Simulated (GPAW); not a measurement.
Crystal: HfC.

```
Hf C
1.0
     0.00000    2.32500    2.32500
     2.32500    0.00000    2.32500
     2.32500    2.32500    0.00000
Hf C
1 1
Direct
  0.50000 0.50000 0.50000
  0.00000 0.00000 0.00000
```

| Quantity | Value |
| --- | --- |
| Program | GPAW 26.7.0 |
| Task | relaxation of cell and atoms |
| Functional | PBEsol |
| Dispersion | D3(BJ)+ATM |
| Potentials or basis | PAW data sets generated in the run's folder for this functional |
| Cutoff | 800 eV |
| Basis | pw |
| k mesh | 10 × 10 × 10 |
| Occupations | fermi-dirac, width 0.05 eV |
| Spin | no spin polarisation |

At the start: pressure -9.3 GPa; volume 12.57 Å³/atom.

How do energy, volume and symmetry change on relaxing?

Over 3 steps the energy falls by 13.4 meV/atom and the volume is 12.09 Å³/atom (-3.8 %); space group Fm-3m (No. 225, to 0.05 Å).

The path:
| step | energy change (eV) | largest force (eV/Å) | pressure (GPa) | volume (Å³) |
| --- | --- | --- | --- | --- |
| 1 | 0.0000 | 0.0000 | -9.26 | 25.14 |
| 2 | -0.0176 | 0.0000 | -5.63 | 24.75 |
| 3 | -0.0267 | 0.0000 | 0.23 | 24.18 |

Final structure:
```yaml
crystal:
  lattice:
    - [0.00000, 2.29511, 2.29511]
    - [2.29511, 0.00000, 2.29511]
    - [2.29511, 2.29511, 0.00000]
  atoms:
    - { symbol: Hf, position: [0.50000, 0.50000, 0.50000] }
    - { symbol: C, position: [0.00000, 0.00000, 0.00000] }
```

Caveat: the real-space grid changes only in steps as the cell moves; pairwise dispersion overbinds metals, which lowers pressure and volume.

Cost: the GPAW run behind this (2 atoms in its input) took 86 s of wall time on one thread of Intel Xeon Platinum 8375C (Ice Lake). The host was shared with other jobs.
